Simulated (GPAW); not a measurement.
Here is a GPAW 26.7.0 calculation.

run.py

```python
from ase.filters import FrechetCellFilter
from ase.io import read, write
from ase.optimize import BFGS
from ase.units import GPa
from gpaw import GPAW, PW

atoms = read('PtSe2.xyz')

calc = GPAW(mode=PW(600),
            xc='PBE',
            kpts={'size': (6, 6, 4), 'gamma': True},
            occupations={'name': 'fermi-dirac', 'width': 0.05},
            nbands=26,
            convergence={'density': 1e-05, 'forces': 0.0001},
            maxiter=150,
            txt='gpaw.txt')
atoms.calc = calc
opt = BFGS(FrechetCellFilter(atoms, scalar_pressure=5 * GPa), trajectory='relax.traj', logfile='-')
done = opt.run(fmax=0.02, steps=60)
calc.write('gs.gpw')
write('result.traj', atoms)
print('Converged:', done)
print('Cell:', atoms.cell.cellpar().round(4))
print('Volume:', round(atoms.get_volume(), 4))
print(atoms.get_scaled_positions().round(5))
```

The input PtSe2.xyz:

```xyz
3
Lattice="3.7240000000 0.0000000000 0.0000000000 -1.8620000000 3.2250786037 0.0000000000 0.0000000000 0.0000000000 5.0620000000" Properties=species:S:1:pos:R:3 pbc="T T T"
Pt     0.0000000000      0.0000000000      0.0000000000
Se     1.8620000002      1.0750262011      3.7965000000
Se    -0.0000000002      2.1500524026      1.2655000000
```

Potentials or basis: GPAW PAW data sets (gpaw-data 1.2.1), pw.

The run is started by

```sh
$ OMP_NUM_THREADS=1 python run.py
```

(1) What does it give for the relaxed volume?

(2) Estimate the band gap on the k mesh.

(3) Estimate the space group after relaxing (to 0.05 Å).

(4) Predict the relaxed cell.

## Answers

(1) 19.61 Å³/atom.

(2) none (metal or under the smearing width).

(3) P-3m1 (No. 164).

(4) a = 3.762 Å, b = 3.762 Å, c = 4.801 Å, α = 90.00°, β = 90.00°, γ = 120.00°.

Caveat: the real-space grid changes only in steps as the cell moves.

Time and hardware: the PBE cell relaxation behind this (3 atoms in its input) took 2.2 min of wall time on one thread of AMD EPYC 9R45 (Zen 5). The host was shared with other jobs, which can slow a run.
